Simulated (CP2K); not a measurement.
Runs of CP2K 2026.2 on BAs. The structure is cubic, space group F-43m (No. 216). Conventional cell: a = 4.777 Å, b = 4.777 Å, c = 4.777 Å, α = 90.00°, β = 90.00°, γ = 90.00°. Around As (site symmetry -43m) lie 4 B at 2.07 Å. B (site symmetry -43m) has 4 As at 2.07 Å as nearest neighbours. 

```tsv
task	level	potentials or basis	cell	smearing	k points reduced by the point group	NGRIDS	EXTRAPOLATION	optimiser	most steps	gap on the mesh (eV)	pressure (GPa)	largest force (eV/Å)
single point	PBE	POTENTIAL_UZH As GTH-PBE-q5, B GTH-PBE-q3; TZVP-MOLOPT-PBE-GTH basis	as given	fermi-dirac 0.05 eV	yes	5	-	-	-	1.21	3.6	-
relaxation of the atoms	LDA	GTH_POTENTIALS As GTH-PADE-q5, B GTH-PADE-q3; TZVP-MOLOPT-PBE-GTH basis	atoms relaxed from: atoms moved at random, drawn with an rms of 0.05 Å	gaussian 0.05 eV	-	4	USE_PREV_P	BFGS	40	1.18	-4.1	0.02
single point	PBE	POTENTIAL_UZH As GTH-PBE-q5, B GTH-PBE-q3; TZVP-MOLOPT-PBE-GTH basis	atoms moved at random, drawn with an rms of 0.05 Å	fermi-dirac 0.05 eV	yes	4	-	-	-	0.67	3.9	1.02
single point	LDA	GTH_POTENTIALS As GTH-PADE-q5, B GTH-PADE-q3; TZVP-MOLOPT-PBE-GTH basis	the cell as VASP's run set it	gaussian 0.1 eV	yes	4	-	-	-	(a)	-4.1	-
```

Alike in all rows: no spin polarisation; k mesh 10 × 10 × 10.

Problem. Estimate the missing entries.

Solution. (a) 1.19.

Caveats: the basis of atomic orbitals isn't converged, which shifts pressures, moduli and gaps; the printed path begins after the first move (some runs).

A k mesh can miss the band edges, and the runs leave out spin-orbit coupling on As.

Wall-clock times with 2 atoms in the input: LDA single point, 22 s; PBE single point (2 runs), 25 to 42 s each; LDA relaxation, 99 s. They ran on one thread of Arm Neoverse V2. Launch command of the longest: `OMP_NUM_THREADS=1 cp2k.psmp -i bas_relax.inp -o bas_relax.out`. Each time covers all that its run computed. The hosts were shared, so the times are rough.
